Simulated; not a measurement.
# MgNi3C (Pm-3m): settings compared

One crystal, MgNi3C, is run at these levels: LDA, PBEsol, PBE; tasks: relaxation of cell and atoms, single point.

All numbers are computed with an electronic-structure code; they aren't measurements. Logs are shortened: lines on timing, memory, paths and dates and some standing lists are left out, and cuts for length are marked.

## Step 1: The crystal as given

The structure is cubic, space group Pm-3m (No. 221). The conventional cell has a = 3.809 Å, b = 3.809 Å, c = 3.809 Å, α = 90.00°, β = 90.00°, γ = 90.00°. Ni (site symmetry 4/mmm) is surrounded by 2 C at 1.90 Å. Mg (site symmetry m-3m) is surrounded by 12 Ni at 2.69 Å. Around C (site symmetry m-3m) lie 6 Ni at 1.90 Å.

## Step 2: Relaxation of cell and atoms, LDA, collinear spin, ferromagnetic start

Input file input.yaml:

```yaml
crystal:
  lattice:
    - [3.8089, 0.0, 0.0]
    - [0.0, 3.8089, 0.0]
    - [0.0, 0.0, 3.8089]
  atoms:
    - { symbol: Ni, position: [0.5, 0.5, 0.0], spin: 1.0 }
    - { symbol: Ni, position: [0.5, 0.0, 0.5], spin: 1.0 }
    - { symbol: Ni, position: [0.0, 0.5, 0.5], spin: 1.0 }
    - { symbol: Mg, position: [0.0, 0.0, 0.0] }
    - { symbol: C, position: [0.5, 0.5, 0.5] }
hamiltonian:
  xc: lda
  pseudopotentials: { kind: paw }
magnetization:
  spin_polarized: true
kpoints:
  mp_grid: { grid: [7, 7, 7] }
scf:
  occupations: { method: fermi_dirac, width: 0.05 }
output:
  forces: true
  stress: true
  write_density: true
  write_potential: true
  elf: true
  volumetric_format: npy
relax:
  f_tol: 0.01
  max_steps: 40
  cell: { stress_tol: 0.05 }
```

Potentials or basis: built-in PAW.

On the command line:

```
dft run input.yaml --threads 2 --pin off --max-ram 5632MiB --backend cpu --events-out ev --progress --plain --runs-dir out
```

The program printed:

```text
Warning: RAYON_NUM_THREADS=2 ignored (pool sized by the plan → 2); use --threads N
Engine: dft, x86_64-unknown-linux-gnu
Pseudopotentials: kind: paw
Pseudopotential: Ni, paw, valence charge 18, recommended cutoff 420 eV (normal), Ni.paw
Pseudopotential: Mg, paw, valence charge 10, recommended cutoff 420 eV (normal), Mg.paw
Pseudopotential: C, paw, valence charge 4, recommended cutoff 420 eV (normal), C.paw
Functional definition: SPW92
  exchange = slater_x
  correlation = pw_c
Crystal: 5 atoms, lattice volume = 55.258 Å³
Basis set: ecut = 420 eV, 1045 PW (Γ)
Bands: 43, of which v1, the nominal top of the filled ones, is band 34 counted from 1 (33 counted from 0)
Symmetry: 48 space group operations
Space group: Pm-3m (ITA 221), of the structure as read, at distance tolerance 3.8e-5 Å
Magnetic group: BNS 221.92 (UNI 1594), of the structure as read, at distance tolerance 3.8e-5 Å
k-points: 20 of 343
Non-local potential: Ni, projectors of the file, l = 0: 3, l = 1: 2, l = 2: 3, l = 3: 1
Non-local potential: Mg, projectors of the file, l = 0: 3, l = 1: 2, l = 2: 1
Non-local potential: C, projectors of the file, l = 0: 2, l = 1: 2, l = 2: 1
PAW form: soft (Blöchl's): semilocal exchange-correlation on the pseudo side does not see the compensation charge
PAW frozen core: Ni, regenerated for the run's functional, and the local potential with it (the file was generated under x = pbe(κ = 0.804, μ = 0.2195149727645171), c = pbe(β = 0.06672455060314922))
PAW frozen core: Mg, regenerated for the run's functional, and the local potential with it (the file was generated under x = pbe(κ = 0.804, μ = 0.2195149727645171), c = pbe(β = 0.06672455060314922))
PAW frozen core: C, regenerated for the run's functional, and the local potential with it (the file was generated under x = pbe(κ = 0.804, μ = 0.2195149727645171), c = pbe(β = 0.06672455060314922))
PAW one-centre angular grid: Ni, 590 points (default); XC on 64 Gauss nodes
PAW one-centre angular grid: Mg, 110 points (default); XC on 64 Gauss nodes
PAW one-centre angular grid: C, 110 points (default); XC on 64 Gauss nodes
Initial density: superposition of atomic densities (chi_scale 0.1, normalization cell, long waves kept (reshape's long-wave potential 0.01 eV rms))
Starting moments: Σ|m| = 3 μB on 3 of 5 sites
Initial wavefunctions: pseudopotential atomic-orbital guess
Functional: x = slater, c = lda
SCF iter   1: F=—  HF=-19462.672682 eV  |F-HF|=—  |Δ(HF+E_count)|=         —  Δρ=7.13e-2 (↑7.13e-2 ↓5.93e-2)  dr2=5.54e0  dr2_m=1.76e-1  M=2.275 μB ∫|m|=2.575 μB  β_m=0.30  ethr=3.10e-3  ⟨swp⟩=6.0  Hψ=5890  notcnv=0
Mixer restart at iter 1: flushing history
preconditioner: auto → Kerker (q_TF=auto, 2.824 Å⁻¹)  [metal: Δε(μ)=0.011 eV  Ē_g=8.253 eV  σ=0.050 eV  W_gap=0.05  n_scr=18 (ndim 8)  ℏωp=30.0 eV  f_vac=0.000  D(μ)=3.14/eV (n_scr^D=26)]
[... 125 lines left out ...]
Harris-Foulkes:  -19465.709363 eV  (|F-HF|=3.64e-12)
Internal energy: -19465.675014 eV  (E = F + TS)
E sigma→0 (E₀):  -19465.692189 eV
Entropy (-TS):   -0.034349 eV (-6.870 meV/atom)
Fermi energy:    15.311643 eV
--- Per-component energies (eV) ---
  E_band       = -1237.083969
  E_kinetic    = 1024.978955
  E_local      = -12923.158919  (includes V_loc(G=0)·N_el)
  E_nonlocal   = 2043.457807
  E_hartree    = 5332.702423
  E_xc         = -334.288744
  E_vxc        = -430.557014  (∫ρ·V_xc dr)
  E_paw        = -5054.764980  (= ΣΔE_a)
  E_vpaw       = -1617.210761  (= ΣTr[D̂ρ^β])
  E_aug_tail   = 0.001201  (compensation charges beyond the density's cutoff)
  E_ewald      = -9556.118431
  E_core_change = 1.515673  (= ΣΔE_core)
  E_smearing   = -0.034349  (= −TS)
  E_closure    = -0.000000  (closes the sum)
  Σ components = -19465.709363   (vs F -19465.709363, Δ=0.00e0)
--- Forces (eV/Å), atoms counted from 1 ---
  atom   1  Ni    -0.00000000     0.00000000     0.00000000
  atom   2  Ni     0.00000000    -0.00000000     0.00000000
  atom   3  Ni     0.00000000     0.00000000     0.00000000
  atom   4  Mg    -0.00000000    -0.00000000     0.00000000
  atom   5  C      0.00000000     0.00000000    -0.00000000
  max |Σ_I F_I| component: 1.19e-28 eV/Å
--- Stress (GPa, compression-positive) ---
       -0.001209      -0.000000       0.000000
       -0.000000      -0.001209       0.000000
        0.000000       0.000000      -0.001209
  P = ⅓ Tr σ = -0.0012 GPa (-0.012 kbar)
--- Band table (eV; the first three rows and the last of 40) ---
  k-point 0 ↑: bands = ["-87.2790", "-87.2621", "-87.2621", "-58.9148", "-48.5701", "-48.5701", "-48.5701", "-47.8864", "-47.8864", "-47.8864", "-47.8771", "-47.8771", "-47.8771", "-26.3470", "-26.3470", "-26.3470", "1.4235", "8.7022", "11.6370", "11.6370", "11.6370", "11.6956", "11.6956", "11.6956", "11.9793", "11.9793", "13.4907", "13.4907", "13.7967", "13.7967", "13.7967", "14.5119", "14.5119", "14.5119", "14.7900", "18.9710", "20.5834", "20.5834", "20.7369", "20.7369", "20.7369", "27.3696", "27.3696"]
  k-point 1 ↑: bands = ["-87.2783", "-87.2629", "-87.2621", "-58.9148", "-48.5698", "-48.5698", "-48.5695", "-47.8870", "-47.8860", "-47.8860", "-47.8777", "-47.8777", "-47.8772", "-26.3477", "-26.3470", "-26.3470", "1.5611", "8.7730", "10.8371", "11.2194", "11.2194", "11.6738", "12.0219", "12.0281", "12.0281", "12.1118", "13.4919", "13.7307", "13.7561", "13.8094", "13.8094", "14.5121", "14.6606", "14.6606", "14.7136", "19.0946", "19.7405", "20.6594", "20.8453", "20.8453", "22.1781", "26.1553", "26.1553"]
  k-point 2 ↑: bands = ["-87.2763", "-87.2649", "-87.2621", "-58.9148", "-48.5693", "-48.5693", "-48.5683", "-47.8884", "-47.8851", "-47.8851", "-47.8792", "-47.8792", "-47.8775", "-26.3493", "-26.3470", "-26.3470", "1.9118", "8.5620", "10.1174", "10.8406", "10.8406", "11.7622", "11.8147", "12.2131", "12.2131", "12.4630", "13.4876", "13.6588", "13.6703", "13.8111", "13.8111", "14.4980", "14.5125", "15.0497", "15.0497", "19.1771", "19.4882", "20.9052", "21.0750", "21.0750", "24.2617", "24.3365", "24.7510"]
  k-point 19 ↓: bands = ["-87.2683", "-87.2675", "-87.2675", "-58.9146", "-48.6428", "-48.5290", "-48.5290", "-47.9171", "-47.9167", "-47.9167", "-47.8505", "-47.8505", "-47.8500", "-26.3495", "-26.3494", "-26.3494", "3.9958", "8.0017", "8.0017", "8.0769", "11.2035", "12.5061", "12.6782", "12.6782", "12.9981", "12.9981", "13.0859", "13.6340", "13.6340", "13.8622", "14.1761", "14.1761", "14.5706", "15.0386", "15.0386", "16.7594", "16.7594", "17.0773", "20.5684", "24.6289", "24.9395", "24.9395", "29.3705"]
--- Relaxed structure (5 steps of the walk, 5 accepted, 2 SCFs on fresh bases) ---
  F+E_penalty+E_count = -19465.70936310 eV   max|allowed force component| = 6.037e-29 eV/Å   (the final SCF, on the basis selected at the relaxed cell)
  cell:  # Å, volume = 52.0021 Å³
    - [3.7325618537640626, 7.503102075008606e-34, 5.7777898331617076e-34]
    - [7.824090399073144e-34, 3.7325618537640626, -1.6049416203226964e-34]
    - [4.49383653690355e-34, -1.6049416203226964e-34, 3.7325618537640626]
  atoms:
    - { symbol: Ni, position: [0.49999999999999994, 0.49999999999999994, 3.0338364531214307e-35] }
    - { symbol: Ni, position: [0.49999999999999994, -1.902794652408836e-46, 0.49999999999999994] }
    - { symbol: Ni, position: [1.6180461083374175e-34, 0.49999999999999994, 0.49999999999999994] }
    - { symbol: Mg, position: [-2.4270691625016497e-34, 5.499354845192926e-47, 3.033836453133311e-35] }
    - { symbol: C, position: [0.49999999999999994, 0.49999999999999994, 0.49999999999999994] }
```

v_z.tsv:

```text
# z_ang	v_es[eV]	v_tot_up[eV]	v_tot_dn[eV]
# format = dft-planar-average/11
# xc	lda
# density_cutoff_ev	1680
# datasets	Ni=:simpson_from_first_knot:soft:shift=-2658411	Mg=:simpson_from_first_knot:soft:shift=-2528677	C=:simpson_from_first_knot:soft:shift=-535554
# lattice	3.732561854	0.000000000	0.000000000
# lattice	0.000000000	3.732561854	-0.000000000
# lattice	0.000000000	-0.000000000	3.732561854
# sites	5
# site	28	1.866280927	1.866280927	0.000000000
# site	28	1.866280927	0.000000000	1.866280927
# site	28	0.000000000	1.866280927	1.866280927
# site	12	-0.000000000	0.000000000	0.000000000
# site	6	1.866280927	1.866280927	1.866280927
0.000000	4.024611e-1	-1.150156e1	-1.150156e1
0.149302	1.257446e0	-1.052453e1	-1.052453e1
0.298605	3.639986e0	-7.811211e0	-7.811211e0
0.447907	6.939740e0	-4.068071e0	-4.068071e0
0.597210	1.026347e1	-3.347519e-1	-3.347519e-1
0.746512	1.273353e1	2.326215e0	2.326215e0
[... 17 lines left out ...]
3.433957	3.639986e0	-7.811211e0	-7.811211e0
3.583259	1.257446e0	-1.052453e1	-1.052453e1
```

Run time: 20 s. Hardware: 2 threads of AMD EPYC 7R43 (Zen 3), shared host; peak memory 0.43 GiB.

What came out:

```yaml
Free_energy: -19465.7094 eV
Relaxed_volume: 10.40 Å³/atom
Relaxed_cell: a = 3.733 Å, b = 3.733 Å, c = 3.733 Å, α = 90.00°, β = 90.00°, γ = 90.00°
Space_group_after_relaxing_to_0.05_Å: Pm-3m (No. 221)
Energy_gained_by_relaxing: 23.9 meV/atom
Ionic_steps: 7
Pressure_after_relaxing: 0.0 GPa
Band_gap_on_the_k_mesh: none (metal or under the smearing width)
Net_moment: 0.00 μB per cell
Absolute_moment: 0.00 μB per cell
```

Step by step:
```csv
step,energy change (eV),largest force (eV/Å),volume (Å³)
1,0.0000,0.0000,55.26
2,-0.0939,0.0000,53.52
3,-0.1228,0.0000,51.86
4,-0.1229,0.0000,52.02
5,-0.1193,0.0000,52.02
6,-0.1193,0.0000,52.00
7,-0.1193,0.0000,52.00
```

Final structure:
```
Ni Mg C
1.0
     3.73256    0.00000    0.00000
     0.00000    3.73256    0.00000
     0.00000    0.00000    3.73256
Ni Mg C
3 1 1
Direct
  0.50000 0.50000 0.00000
  0.50000 0.00000 0.50000
  0.00000 0.50000 0.50000
  0.00000 0.00000 0.00000
  0.50000 0.50000 0.50000
```

Levels at points of the mesh, in eV from the Fermi level:
Spin up:
| k point | band 31 | band 32 | band 33 | band 34 | band 35 | band 36 | band 37 | band 38 |
| --- | --- | --- | --- | --- | --- | --- | --- | --- |
| (0.00, 0.00, 0.00) | -1.51 | -0.80 | -0.80 | -0.80 | -0.52 | 3.66 | 5.27 | 5.27 |
Spin down:
| k point | band 31 | band 32 | band 33 | band 34 | band 35 | band 36 | band 37 | band 38 |
| --- | --- | --- | --- | --- | --- | --- | --- | --- |
| (0.00, 0.00, 0.00) | -1.51 | -0.80 | -0.80 | -0.80 | -0.52 | 3.66 | 5.27 | 5.27 |

Caveat: the plane-wave basis is chosen anew once the cell has moved, so the energies of steps on either side of that aren't comparable; the PAW data sets come from PBE, with cores solved anew for the run's functional, which leaves a small shift of forces and pressure; the starting moments weren't kept.

## Step 3: Relaxation of cell and atoms, PBEsol, collinear spin, ferromagnetic start

input.yaml, as its differences from that of step 2:

```diff
@@ -12,3 +12,3 @@
 hamiltonian:
-  xc: lda
+  xc: pbesol
   pseudopotentials: { kind: paw }
@@ -23,6 +23,2 @@
   stress: true
-  write_density: true
-  write_potential: true
-  elf: true
-  volumetric_format: npy
 relax:
```

Potentials or basis: built-in PAW.

On the command line:

```
dft run input.yaml --threads 2 --pin off --max-ram 5632MiB --backend cpu --events-out ev --progress --plain --runs-dir out
```

Run time: 15 s. Hardware: 2 threads of AMD EPYC 7R43 (Zen 3), shared host; peak memory 0.43 GiB.

The run converged. Its results:

```yaml
Free_energy: -19574.5083 eV
Relaxed_volume: 10.74 Å³/atom
Relaxed_cell: a = 3.772 Å, b = 3.772 Å, c = 3.772 Å, α = 90.00°, β = 90.00°, γ = 90.00°
Space_group_after_relaxing_to_0.05_Å: Pm-3m (No. 221)
Energy_gained_by_relaxing: 5.4 meV/atom
Ionic_steps: 5
Pressure_after_relaxing: 0.0 GPa
Net_moment: 0.00 μB per cell
Absolute_moment: 0.00 μB per cell
```

Step by step:
| step | energy change (eV) | largest force (eV/Å) | volume (Å³) |
| --- | --- | --- | --- |
| 1 | 0.0000 | 0.0000 | 55.26 |
| 2 | -0.0213 | 0.0000 | 54.43 |
| 3 | -0.0282 | 0.0000 | 53.64 |
| 4 | -0.0282 | 0.0000 | 53.68 |
| 5 | -0.0269 | 0.0000 | 53.68 |

Final structure:
```
Ni Mg C
1.0
     3.77219    0.00000    0.00000
     0.00000    3.77219    0.00000
     0.00000    0.00000    3.77219
Ni Mg C
3 1 1
Direct
  0.50000 0.50000 0.00000
  0.50000 0.00000 0.50000
  0.00000 0.50000 0.50000
  0.00000 0.00000 0.00000
  0.50000 0.50000 0.50000
```

Caveat: the plane-wave basis is chosen anew once the cell has moved, so the energies of steps on either side of that aren't comparable; the PAW data sets come from PBE, with cores solved anew for the run's functional, which leaves a small shift of forces and pressure; the starting moments weren't kept.

## Step 4: Single point, PBE, collinear spin, ferromagnetic start

input.yaml, as its differences from that of step 3:

```diff
@@ -12,3 +12,3 @@
 hamiltonian:
-  xc: pbesol
+  xc: pbe
   pseudopotentials: { kind: paw }
@@ -19,3 +19,3 @@
 scf:
-  occupations: { method: fermi_dirac, width: 0.05 }
+  occupations: { method: gaussian, width: 0.011 }
 output:
@@ -23,5 +23,2 @@
   stress: true
-relax:
-  f_tol: 0.01
-  max_steps: 40
-  cell: { stress_tol: 0.05 }
+  eigenvalues: true
```

On the command line:

```
dft run input.yaml --threads 2 --pin off --max-ram 5632MiB --backend cpu --events-out ev --progress --plain --runs-dir out
```

It took 4.5 s on 2 threads of Intel Xeon Platinum 8488C (Sapphire Rapids), shared host; peak memory 0.44 GiB.

It converged, with:

| Quantity | Value |
| --- | --- |
| Free energy | -19694.5857 eV |
| Pressure | 1.3 GPa |
| Band gap on the k mesh | none (metal or under the smearing width) |
| Net moment | 0.00 μB per cell |
| Absolute moment | 0.00 μB per cell |

Levels at points of the mesh, in eV from the Fermi level:
Spin up:
| k point | band 31 | band 32 | band 33 | band 34 | band 35 | band 36 | band 37 | band 38 |
| --- | --- | --- | --- | --- | --- | --- | --- | --- |
| (0.00, 0.00, 0.00) | -1.31 | -0.68 | -0.68 | -0.68 | -0.40 | 3.27 | 5.07 | 5.07 |
Spin down:
```csv
k point,band 31,band 32,band 33,band 34,band 35,band 36,band 37,band 38
"(0.00, 0.00, 0.00)",-1.31,-0.68,-0.68,-0.68,-0.40,3.27,5.07,5.07
```

Caveat: the starting moments weren't kept.

## Step 5: Relaxation of cell and atoms, PBE, collinear spin, ferromagnetic start

input.yaml, as its differences from that of step 4:

```diff
@@ -19,3 +19,3 @@
 scf:
-  occupations: { method: gaussian, width: 0.011 }
+  occupations: { method: fermi_dirac, width: 0.05 }
 output:
@@ -23,2 +23,5 @@
   stress: true
-  eigenvalues: true
+relax:
+  f_tol: 0.01
+  max_steps: 40
+  cell: { stress_tol: 0.05 }
```

On the command line:

```
dft run input.yaml --threads 2 --pin off --max-ram 5632MiB --backend cpu --events-out ev --progress --plain --runs-dir out
```

It took 12 s on 2 threads of Intel Xeon Platinum 8488C (Sapphire Rapids), shared host; peak memory 0.45 GiB.

Results (log left out):

```yaml
Free_energy: -19694.6055 eV
Relaxed_volume: 11.14 Å³/atom
Relaxed_cell: a = 3.819 Å, b = 3.819 Å, c = 3.819 Å, α = 90.00°, β = 90.00°, γ = 90.00°
Space_group_after_relaxing_to_0.05_Å: Pm-3m (No. 221)
Energy_gained_by_relaxing: 0.4 meV/atom
Ionic_steps: 4
Pressure_after_relaxing: 0.0 GPa
Net_moment: 0.00 μB per cell
Absolute_moment: 0.00 μB per cell
```

Step by step:
```csv
step,energy change (eV),largest force (eV/Å),volume (Å³)
1,0.0000,0.0000,55.26
2,-0.0012,0.0000,55.47
3,-0.0014,0.0000,55.68
4,-0.0018,0.0000,55.68
```

Final structure:
```cif
data_structure
_symmetry_space_group_name_H-M 'P 1'
_symmetry_Int_Tables_number 1
_cell_length_a 3.8186
_cell_length_b 3.8186
_cell_length_c 3.8186
_cell_angle_alpha 90.000
_cell_angle_beta 90.000
_cell_angle_gamma 90.000
_cell_volume 55.68
loop_
_atom_site_label
_atom_site_type_symbol
_atom_site_fract_x
_atom_site_fract_y
_atom_site_fract_z
_atom_site_occupancy
Ni1 Ni 0.50000 0.50000 0.00000 1
Ni2 Ni 0.50000 0.00000 0.50000 1
Ni3 Ni 0.00000 0.50000 0.50000 1
Mg1 Mg 0.00000 0.00000 0.00000 1
C1 C 0.50000 0.50000 0.50000 1
```

Caveat: the plane-wave basis is chosen anew once the cell has moved, so the energies of steps on either side of that aren't comparable; the starting moments weren't kept.

## Step 6: Single point, PBE, collinear spin, ferromagnetic start

input.yaml, as its differences from that of step 5:

```diff
@@ -19,3 +19,3 @@
 scf:
-  occupations: { method: fermi_dirac, width: 0.05 }
+  occupations: { method: gaussian, width: 0.013 }
 output:
@@ -23,5 +23,2 @@
   stress: true
-relax:
-  f_tol: 0.01
-  max_steps: 40
-  cell: { stress_tol: 0.05 }
+  eigenvalues: true
```

Potentials or basis: built-in PAW.

On the command line:

```
dft run input.yaml --threads 2 --pin off --max-ram 5632MiB --backend cpu --events-out ev --progress --plain --runs-dir out
```

Wall time 2.7 s (2 threads of Intel Xeon 6975P-C (Granite Rapids), shared host); peak memory 0.5 GiB.

Results (log left out):

```
Free energy            : -19694.5858 eV
Pressure               : 1.3 GPa
Band gap on the k mesh : none (metal or under the smearing width)
Net moment             : 0.00 μB per cell
Absolute moment        : 0.00 μB per cell
```

Levels at points of the mesh, in eV from the Fermi level:
Spin up:
| k point | band 32 | band 33 | band 34 | band 35 | band 36 | band 37 |
| --- | --- | --- | --- | --- | --- | --- |
| (0.00, 0.00, 0.00) | -0.68 | -0.68 | -0.68 | -0.40 | 3.26 | 5.07 |
Spin down:
```
           k point  band 31  band 32  band 33  band 34  band 35  band 36  band 37  band 38
(0.00, 0.00, 0.00)    -1.31    -0.68    -0.68    -0.68    -0.40     3.26     5.07     5.07
```

Caveat: the starting moments weren't kept.

## Step 7: Summary

| task | level | cell | smearing | gap on the mesh (eV) | pressure (GPa) | moment (μB) | relaxed volume (Å³/atom) |
| --- | --- | --- | --- | --- | --- | --- | --- |
| relaxation of cell and atoms | LDA | relaxed | fermi-dirac 0.05 eV | none | 0.0 | 0.00 | 10.40 |
| relaxation of cell and atoms | PBEsol | relaxed | fermi-dirac 0.05 eV | - | 0.0 | 0.00 | 10.74 |
| single point | PBE | as given | gaussian 0.011 eV | none | 1.3 | 0.00 | - |
| relaxation of cell and atoms | PBE | relaxed | fermi-dirac 0.05 eV | - | 0.0 | 0.00 | 11.14 |
| single point | PBE | as given | gaussian 0.013 eV | none | 1.3 | 0.00 | - |

Alike in all rows: potentials or basis built-in PAW; spin collinear, ferromagnetic start; k mesh 7 × 7 × 7; cutoff (eV) 420.

Caveats: the starting moments weren't kept; the plane-wave basis is chosen anew once the cell has moved, so the energies of steps on either side of that aren't comparable (some runs); the PAW data sets come from PBE, with cores solved anew for the run's functional, which leaves a small shift of forces and pressure (some runs).

Total energies depend on the potentials used, so only differences within one code and one set of settings carry meaning.
